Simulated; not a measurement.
CaAl2Ge2 under changes of volume

One of the cells (21.676 Å³/atom); the others are scaled copies at fixed shape and fractional positions:

```
CELL_PARAMETERS angstrom
4.17590 0.00000 0.00000
-2.08795 3.61644 0.00000
0.00000 0.00000 7.17670
ATOMIC_POSITIONS crystal
Ge 0.66667 0.33333 0.73783
Ge 0.33333 0.66667 0.26217
Ca 0.00000 0.00000 0.00000
Al 0.66667 0.33333 0.37070
Al 0.33333 0.66667 0.62930
```

- Program: an electronic-structure code
- Functional: PBE
- Potentials or basis: built-in PAW
- Cutoff: 420 eV (not typed: the program's choice for these potentials)
- k mesh: 7 × 7 × 4
- Occupations: fermi-dirac, width 0.05 eV
- Spin: no spin polarisation

```csv
volume (Å³/atom),energy over the lowest point (meV/atom),pressure (GPa),largest force (eV/Å)
20.376,26.99,5.6,0.415
20.809,14.06,3.9,0.324
21.243,5.53,2.4,0.240
21.676,0.98,1.0,0.162
22.110,0.00,-0.3,0.091
22.543,?,?,?
22.977,7.40,-2.4,0.060
```

Q: What does the run at 22.543 Å³/atom give?

A: Energy over the lowest point 2.25 meV/atom; pressure -1.4 GPa; largest force 0.056 eV/Å.

Worked out: A Birch-Murnaghan fit of order 3 (a polynomial in V^(-2/3)) to the other rows has its minimum at 22.02 Å³/atom with B0 = V·E''(V) = 62 GPa and B' = 4.3 at fixed shape and positions, which overstates the stiffness. It gives 2.24 meV/atom at 22.543 Å³/atom, against the run's 2.25, and -dE/dV = -1.4 GPa, against -1.4.

Energies are extrapolated to zero smearing.

Time and hardware: 7 timed runs behind this (PBE single point; inputs of 5 atoms) needed 2.4 to 3.6 s of wall time each (median 2.9 s), on 2 threads of Arm Neoverse V1. Launch command: `dft run input.yaml --threads 2 --pin off --max-ram 5120MiB --backend cpu --events-out ev --progress --plain --runs-dir out`. The hosts were shared, and the program was a development build.
